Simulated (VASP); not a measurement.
Set up this calculation in VASP 6.6.1, as the native input.

| Quantity | Value |
| --- | --- |
| Task | relaxation of cell and atoms |
| Functional | r2SCAN |
| Dispersion | D4 |
| Potentials or basis | VASP PAW PBE potentials, release 64 (Sc_sv, F) |
| Cutoff | 600 eV |
| k mesh | 4 × 4 × 4 |
| Occupations | gaussian, width 0.01 eV |
| Spin | no spin polarisation |
| Dipole correction | no |
| Further INCAR settings | ALGO = Normal; EDIFF = 1e-07; IBRION = 2; EDIFFG = -0.01; NSW = 80; ISIF = 3 |

ScF3:

```
CELL_PARAMETERS angstrom
4.01245 0.00000 0.00000
0.00000 4.01245 0.00000
0.00000 0.00000 4.01245
ATOMIC_POSITIONS crystal
Sc 0.00000 0.00000 0.00000
F 0.50000 0.00000 0.00000
F 0.00000 0.50000 0.00000
F 0.00000 0.00000 0.50000
```

One way to write it, as run:

POSCAR

```
ScF3
1.0
    4.0124500000      0.0000000000      0.0000000000
    0.0000000000      4.0124500000      0.0000000000
    0.0000000000      0.0000000000      4.0124500000
Sc F
1 3
Direct
    0.0000000000      0.0000000000      0.0000000000
    0.5000000000      0.0000000000      0.0000000000
    0.0000000000      0.5000000000      0.0000000000
    0.0000000000      0.0000000000      0.5000000000
```

INCAR.step1

```
SYSTEM = ScF3
PREC = Accurate
ENCUT = 600
ISMEAR = 0
SIGMA = 0.01
LREAL = .FALSE.
LASPH = .TRUE.
NELM = 100
GGA = PE
ALGO = Normal
EDIFF = 1E-4
LWAVE = .TRUE.
LCHARG = .FALSE.
```

INCAR.step2

```
SYSTEM = ScF3
PREC = Accurate
ENCUT = 600
EDIFF = 1E-7
ISMEAR = 0
SIGMA = 0.01
LREAL = .FALSE.
LASPH = .TRUE.
NELM = 100
ALGO = Normal
ISIF = 3
LWAVE = .FALSE.
LCHARG = .FALSE.
METAGGA = R2SCAN
LMIXTAU = .TRUE.
IVDW = 13
IBRION = 2
NSW = 80
EDIFFG = -0.01
VDW_S6 = 1.0
VDW_S8 = 0.6018749
VDW_A1 = 0.51559235
VDW_A2 = 5.77342911
ISTART = 1
```

KPOINTS

```
Automatic mesh
0
G
  4 4 4
  0 0 0
```

Potentials or basis: VASP PAW PBE potentials, release 64 (Sc_sv, F).

Launch:

```bash
$ cat potpaw_PBE.64/Sc_sv/POTCAR potpaw_PBE.64/F/POTCAR > POTCAR
$ cp INCAR.step1 INCAR
$ mpirun -np 1 vasp_std > vasp.out
$ cp INCAR.step2 INCAR
$ mpirun -np 1 vasp_std > vasp.out
```

Results of the run:

The relaxed volume is 16.43 Å³/atom, the relaxed cell is a = 4.035 Å, b = 4.035 Å, c = 4.035 Å, α = 90.00°, β = 90.00°, γ = 90.00° and the space group after relaxing (to 0.05 Å) is Pm-3m (No. 221). The energy gained by relaxing is 1.5 meV/atom. The ionic steps are 3 and the pressure after relaxing is 0.0 GPa. The band gap on the k mesh is 7.00 eV, indirect (least direct gap 7.51 eV) and the dispersion energy per atom is -0.041 eV.

Caveat: the PAW data sets were made with another functional, which shifts forces and pressure a little.

Run time: 2.1 min on 1 thread of Intel(R) Xeon(R) Platinum 8175M CPU @ 2.50GHz (Skylake/Cascade Lake) (shared host), peak memory 0.2 GiB.
